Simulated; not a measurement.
# AlAs (F-43m): further runs, part 2 of 2

The steps go on from the part before.

**4. Band structure, revPBE**

File input.yaml:

```yaml
crystal:
  lattice:
    - [0.0, 2.8304, 2.8304]
    - [2.8304, 0.0, 2.8304]
    - [2.8304, 2.8304, 0.0]
  atoms:
    - { symbol: As, position: [0.75, 0.75, 0.75] }
    - { symbol: Al, position: [0.0, 0.0, 0.0] }
hamiltonian:
  xc: revpbe
  pseudopotentials: { kind: paw }
kpoints:
  mp_grid: { grid: [8, 8, 8] }
  band_path:
    path:
      - [[0.0, 0.0, 0.0], [0.5, 0.0, 0.5], [0.5, 0.25, 0.75], [0.375, 0.375, 0.75], [0.0, 0.0, 0.0], [0.5, 0.5, 0.5], [0.625, 0.25, 0.625], [0.5, 0.25, 0.75], [0.5, 0.5, 0.5], [0.375, 0.375, 0.75]]
      - [[0.625, 0.25, 0.625], [0.5, 0.0, 0.5]]
    npoints: 14
scf:
  occupations: { method: fermi_dirac, width: 0.05 }
  n_extra_bands: 6
output:
  forces: true
  stress: true
  eigenvalues: true
  fatbands: false
```

Potentials or basis: built-in PAW.

Launch:

```bash
dft run input.yaml --threads 2 --pin off --max-ram 5632MiB --backend cpu --events-out ev --progress --plain --runs-dir out
```

Output:

```text
Warning: RAYON_NUM_THREADS=2 ignored (pool sized by the plan → 2); use --threads N
scf.n_extra_bands = 6 over 9 filled bands (N_el = 18.0): the run solves 15 bands
Engine: dft, x86_64-unknown-linux-gnu
Pseudopotentials: kind: paw
Pseudopotential: As, paw, valence charge 15, recommended cutoff 420 eV (normal), As.paw
Pseudopotential: Al, paw, valence charge 3, recommended cutoff 420 eV (normal), Al.paw
Functional definition: revPBE
  parameter kappa = 1.245
  parameter beta = 0.06672455060314922
  exchange = pbe_x(kappa = kappa, mu = beta*pi^2/3)
  correlation = pbe_c(beta = beta)
Crystal: 2 atoms, lattice volume = 45.350 Å³
Basis set: ecut = 420 eV, 893 PW (Γ), exchange–correlation on 54×54×54 points (8 copies of the dense FFT grid, shifted against one another)
Bands: 15, of which v1, the nominal top of the filled ones, is band 9 counted from 1 (8 counted from 0)
Symmetry: 24 space group operations
Space group: F-43m (ITA 216), of the structure as read, at distance tolerance 3.6e-5 Å
k-points: 29 of 512 (time reversal used)
Non-local potential: As, projectors of the file, l = 0: 2, l = 1: 2, l = 2: 3, l = 3: 1
Non-local potential: Al, projectors of the file, l = 0: 2, l = 1: 2, l = 2: 1
PAW form: soft (Blöchl's): semilocal exchange-correlation on the pseudo side does not see the compensation charge
PAW frozen core: As, regenerated for the run's functional, and the local potential with it (the file was generated under x = pbe(κ = 0.804, μ = 0.2195149727645171), c = pbe(β = 0.06672455060314922))
PAW frozen core: Al, regenerated for the run's functional, and the local potential with it (the file was generated under x = pbe(κ = 0.804, μ = 0.2195149727645171), c = pbe(β = 0.06672455060314922))
PAW one-centre angular grid: As, 590 points (default); XC on 64 Gauss nodes
PAW one-centre angular grid: Al, 110 points (default); XC on 64 Gauss nodes
Initial density: superposition of atomic densities (neutral atoms: chi_scale 0, normalization atom), corrected by the library's trained network
Initial wavefunctions: pseudopotential atomic-orbital guess
Functional: x = revpbe(κ = 1.245, μ = 0.2195149727645171), c = pbe(β = 0.06672455060314922)
SCF iter   1: F=—  HF=-5400.893634 eV  |F-HF|=—  |Δ(HF+E_count)|=         —  Δρ=1.52e-3  dr2=1.37e-3  ethr=1.77e-3  ⟨swp⟩=5.5  Hψ=2510  notcnv=0  defer=1
preconditioner: auto → none  [insulator: Δε(μ)=1.475 eV  Ē_g=11.455 eV  σ=0.050 eV  W_gap=1.00  n_scr=14 (ndim 8)  ℏωp=15.6 eV  f_vac=0.006  D(μ)=0.00/eV (n_scr^D=0)  ε∞_Penn≈2.9]
SCF iter   2: F=—  HF=-5400.893010 eV  |F-HF|=—  |Δ(HF+E_count)|=   6.24e-4  Δρ=5.47e-4  dr2=1.68e-4  ethr=7.63e-6  ⟨swp⟩=2.4  Hψ=931  notcnv=0  defer=6
SCF iter   3: F=—  HF=-5400.892997 eV  |F-HF|=—  |Δ(HF+E_count)|=   1.28e-5  Δρ=1.22e-4  dr2=7.09e-6  ethr=9.31e-7  ⟨swp⟩=3.0  Hψ=652  notcnv=0  defer=7
SCF iter   4: F=—  HF=-5400.892938 eV  |F-HF|=—  |Δ(HF+E_count)|=   5.87e-5  Δρ=5.43e-5  dr2=5.27e-7  ethr=3.94e-8  ⟨swp⟩=2.0  Hψ=652  notcnv=0  defer=7
iter 5 did not close the SCF: its close was put off for the readings that it lacked (scf_convergence_deferred on its scf_iter line)
SCF iter   5: F=-5400.892940 eV  HF=-5400.892940 eV  |F-HF|=1.38e-7  |Δ(HF+E_count)|=   1.52e-6  Δρ=1.37e-5  dr2=3.41e-8  ethr=2.93e-9  ⟨swp⟩=3.0  Hψ=652  notcnv=0  defer=7
SCF iter   6: F=-5400.892940 eV  HF=-5400.892940 eV  |F-HF|=1.49e-9  |Δ(HF+E_count)|=   1.57e-7  Δρ=8.61e-7  dr2=1.75e-10  ethr=1.89e-10  ⟨swp⟩=5.1  Hψ=1854  notcnv=0
SCF 1 converged in 6 iterations: F = -5400.892940 eV  dr2 = 1.75e-10
NSCF: frozen V_eff on 142 k-points
SCF converged after 6 iterations
Free energy (F): -5400.892940 eV
Harris-Foulkes:  -5400.892940 eV  (|F-HF|=1.49e-9)
Internal energy: -5400.892940 eV  (E = F + TS)
E sigma→0 (E₀):  -5400.892940 eV
Fermi energy:    7.193198 eV
--- Per-component energies (eV) ---
  E_band       = -264.673790
  E_kinetic    = 126.750260
  E_local      = -2112.386740  (includes V_loc(G=0)·N_el)
  E_nonlocal   = -661.273118
  E_hartree    = 1130.658351
  E_xc         = -119.245627
  E_vxc        = -108.299121  (∫ρ·V_xc dr)
  E_paw        = -2308.877337  (= ΣΔE_a)
  E_vpaw       = 229.218135  (= ΣTr[D̂ρ^β])
  E_aug_tail   = 0.000006  (compensation charges beyond the density's cutoff)
  E_ewald      = -1456.336059
  E_core_change = -0.182676  (= ΣΔE_core)
  E_smearing   = -0.000000  (= −TS)
  E_closure    = 0.000000  (closes the sum)
  Σ components = -5400.892940   (vs F -5400.892940, Δ=0.00e0)
--- Forces (eV/Å), atoms counted from 1 ---
  atom   1  As     0.00000000    -0.00000000     0.00000000
  atom   2  Al    -0.00000000     0.00000000    -0.00000000
  max |Σ_I F_I| component: 1.90e-16 eV/Å
--- Stress (GPa, compression-positive) ---
        3.779463       0.000000      -0.000000
       -0.000000       3.779463       0.000000
        0.000000       0.000000       3.779463
  P = ⅓ Tr σ = 3.7795 GPa (37.795 kbar)
--- Band table (eV; the first three rows and the last of 29) ---
  k-point 0: bands = ["-27.9047", "-27.9047", "-27.9047", "-27.8941", "-27.8941", "-5.4030", "6.4360", "6.4360", "6.4360", "8.5897", "10.7611", "10.7611", "10.7611", "15.4572", "15.4572"]
  k-point 1: bands = ["-27.9047", "-27.9046", "-27.9046", "-27.8941", "-27.8941", "-5.2504", "5.0316", "6.2762", "6.2762", "9.3122", "11.0425", "11.0425", "11.1851", "14.8663", "14.8663"]
  k-point 2: bands = ["-27.9046", "-27.9043", "-27.9043", "-27.8940", "-27.8940", "-4.8270", "3.0803", "5.9600", "5.9600", "9.1293", "11.3828", "11.3828", "12.9596", "14.7713", "14.7713"]
  k-point 28: bands = ["-27.9044", "-27.9040", "-27.9028", "-27.8943", "-27.8935", "-3.4074", "1.3827", "3.2817", "3.6351", "10.8083", "12.1296", "12.1956", "12.5550", "17.0921", "18.8352"]
```

It took 8 s on 2 threads of Intel Xeon at 2.50GHz (Skylake/Cascade Lake), shared host; peak memory 0.33 GiB.

Results:

```yaml
Free_energy: -5400.8929 eV
Pressure: 3.8 GPa
Band_gap_on_the_k_mesh: 1.50 eV, indirect (least direct gap 2.15 eV)
Band_gap_along_the_path: 1.50 eV, indirect (least direct gap 2.15 eV)
```

Levels at the corners of the path, in eV from the valence-band top:
| point | band 7 | band 8 | band 9 | band 10 | band 11 | band 12 |
| --- | --- | --- | --- | --- | --- | --- |
| Γ | 0.00 | 0.00 | 0.00 | 2.15 | 4.33 | 4.33 |
| X | -5.39 | -2.16 | -2.16 | 1.50 | 2.36 | 10.38 |
| W | -5.05 | -3.15 | -2.80 | 4.37 | 5.69 | 5.76 |
| K | -5.14 | -3.39 | -1.79 | 2.30 | 5.03 | 8.21 |
| Γ | 0.00 | 0.00 | 0.00 | 2.15 | 4.33 | 4.33 |
| L | -5.53 | -0.82 | -0.82 | 2.22 | 4.71 | 4.71 |
| U | -5.14 | -3.39 | -1.79 | 2.30 | 5.03 | 8.21 |
| W | -5.05 | -3.15 | -2.80 | 4.37 | 5.69 | 5.76 |
| L | -5.53 | -0.82 | -0.82 | 2.22 | 4.71 | 4.71 |
| K | -5.14 | -3.39 | -1.79 | 2.30 | 5.03 | 8.21 |
| U | -5.14 | -3.39 | -1.79 | 2.30 | 5.03 | 8.21 |
| X | -5.39 | -2.16 | -2.16 | 1.50 | 2.36 | 10.38 |

Caveat: the PAW data sets come from PBE, with cores solved anew for the run's functional, which leaves a small shift of forces and pressure.

**5. Overview**

```tsv
level	spin	k mesh	gap on the mesh (eV)	pressure (GPa)
PBEsol	SOC, no magnetisation	6 × 6 × 6	1.23	0.6
RPBE	off	8 × 8 × 8	1.52	4.2
revPBE	off	8 × 8 × 8	1.50	3.8
```

Alike in all rows: task band structure; potentials or basis built-in PAW; cell as given; cutoff (eV) 420; smearing fermi-dirac 0.05 eV.

The pressure there spans 0.6 GPa (PBEsol) to 4.2 GPa (RPBE); a positive pressure means that this level wants a larger cell, a negative one a smaller.

Caveats: the PAW data sets come from PBE, with cores solved anew for the run's functional, which leaves a small shift of forces and pressure.

Total energies depend on the potentials used, so only differences within one code and one set of settings carry meaning.
